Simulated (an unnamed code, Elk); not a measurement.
# Do Elk and the unnamed code agree on ThS (Fm-3m)?

```yaml
crystal:
  lattice:
    - [0.00000, 2.84100, 2.84100]
    - [2.84100, 0.00000, 2.84100]
    - [2.84100, 2.84100, 0.00000]
  atoms:
    - { symbol: Th, position: [0.00000, 0.00000, 0.00000] }
    - { symbol: S, position: [0.50000, 0.50000, 0.50000] }
```

Cell and positions are as listed in the database, not relaxed. Both programs use PBEsol, scalar-relativistic bands, a 8×8×8 mesh for the density and a 16×16×16 mesh for the levels. Elk 11.2.3 with local patches: APW+lo, RKmax 7.5, extra and conduction local orbitals on the fine mesh. The unnamed code: LAPW with a basis error target of 1 meV/atom.

Question: How do the interband spectra along x compare, as means of ε₂ over windows of 3 eV (independent particles; Gaussian lines of σ = 0.15 eV in the unnamed code, Lorentzian lines of half width 0.14 eV in Elk)?

Answer: 

| window (eV) | Elk | unnamed code | unnamed code/Elk |
| --- | --- | --- | --- |
| 3 to 6 | 6.29 | 6.50 | 1.03 |
| 6 to 9 | 7.09 | 7.26 | 1.03 |
| 9 to 12 | 2.76 | 2.68 | 0.97 |
| 12 to 15 | 1.27 | 1.24 | 0.98 |
| 15 to 18 | 0.96 | 0.90 | 0.94 |

Lorentzian tails move some weight between windows, most of all next to a gap or a strong peak.

Known limits: no spin-orbit coupling on heavy atoms; these sums move with the mesh, by several per cent and more for small sheets; Fermi surface not resolved by the mesh.

Wall-clock times with 2 atoms in the input: PBEsol band structure in the unnamed code, 55 s on one thread of Intel Xeon 6975P-C (Granite Rapids). The times give a sense of scale. The hosts were shared, and the unnamed code was a development build.
